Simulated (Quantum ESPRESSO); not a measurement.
Input of a Quantum ESPRESSO 7.5 run:

Contents of pw.in:

```
&CONTROL
  calculation = 'scf'
  prefix = 'pwscf'
  outdir = './tmp'
  pseudo_dir = './pseudo'
  tprnfor = .true.
  tstress = .true.
  disk_io = 'nowf'
/
&SYSTEM
  ibrav = 0
  nat = 2
  ntyp = 2
  ecutwfc = 55
  ecutrho = 440
  nbnd = 20
  occupations = 'smearing'
  smearing = 'fd'
  degauss = 0.00367493
/
&ELECTRONS
  conv_thr = 4d-10
  electron_maxstep = 120
  mixing_beta = 0.5
/
ATOMIC_SPECIES
Zn    65.3800 Zn_pbe_v1.uspp.F.UPF
O     15.9990 O.pbe-n-kjpaw_psl.0.1.UPF
CELL_PARAMETERS angstrom
   0.0000000000    2.3145000000    2.3145000000
   2.3145000000    0.0000000000    2.3145000000
   2.3145000000    2.3145000000    0.0000000000
ATOMIC_POSITIONS crystal
Zn     0.0130010000   -0.0288760000    0.0160170000
O      0.7421830000    0.7528750000    0.7563940000
K_POINTS automatic
10 10 10 0 0 0
```

Potentials or basis: SSSP 1.3 efficiency PBE.

The run is started by

```sh
$ OMP_NUM_THREADS=1 pw.x -in pw.in > pw.out
```

(1) Predict the pressure.

(2) Predict the band gap on the k mesh.

Results:

(1) -0.3 GPa.

(2) 0.64 eV, direct.

Run time: the PBE single point behind this (2 atoms in its input) needed 3.1 min of wall time on one thread of Intel Xeon Platinum 8375C (Ice Lake). The host was shared, so the time is rough.
